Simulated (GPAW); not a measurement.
Runs of GPAW 26.7.0 on SnS. It takes space group Fm-3m (No. 225, cubic). The conventional cell has a = 5.800 Å, b = 5.800 Å, c = 5.800 Å, α = 90.00°, β = 90.00°, γ = 90.00°. Sn (site symmetry m-3m) is surrounded by 6 S at 2.90 Å. S (site symmetry m-3m) has 6 Sn at 2.90 Å as nearest neighbours. Measurements of this composition are mostly on another form, of space group No. 62.

| task | level | potentials or basis | cell | smearing | optimizer | fmax | max steps | convergence | gap on the mesh (eV) | pressure (GPa) |
| --- | --- | --- | --- | --- | --- | --- | --- | --- | --- | --- |
| single point | LDA | the program's PAW data sets (release 1.2.1) made for this functional, pw | as given | fermi-dirac 0.02 eV | - | - | - | - | 0.66 | -3.6 |
| relaxation of cell and atoms | PBE+D3(BJ) | GPAW PAW data sets (gpaw-data 1.2.1), pw | relaxed | improved-tetrahedron-method | BFGS | 0.02 eV/Å | 40 | density=1e-05 forces=0.0001 | 0.66 | 0.0 |
| single point | PBE | GPAW PAW data sets (gpaw-data 1.2.1), pw | as given | gaussian 0.02 eV | - | - | - | - | 0.64 | 1.1 |
| single point | PBEsol | PAW data sets generated in the run's folder for this functional, pw | as given | gaussian 0.1 eV | - | - | - | - | (a) | (b) |

Alike in all rows: no spin polarisation; k mesh 8 × 8 × 8; cutoff (eV) 600.

Estimate the missing entries.

(a) 0.67; (b) -2.0.

Caveats: spin-orbit coupling is left out, which moves the levels of the heavy elements; the real-space grid changes only in steps as the cell moves (some runs).

A k mesh can miss the band edges, and the runs leave out spin-orbit coupling on Sn.

Wall-clock times with 2 atoms in the input: LDA single point, 17 s; PBE single point, 18 s; PBEsol single point, 19 s; PBE+D3(BJ) cell relaxation, 47 s. They ran on one thread of Arm Neoverse V1. Each time covers all that its run computed. The hosts were shared with other jobs.
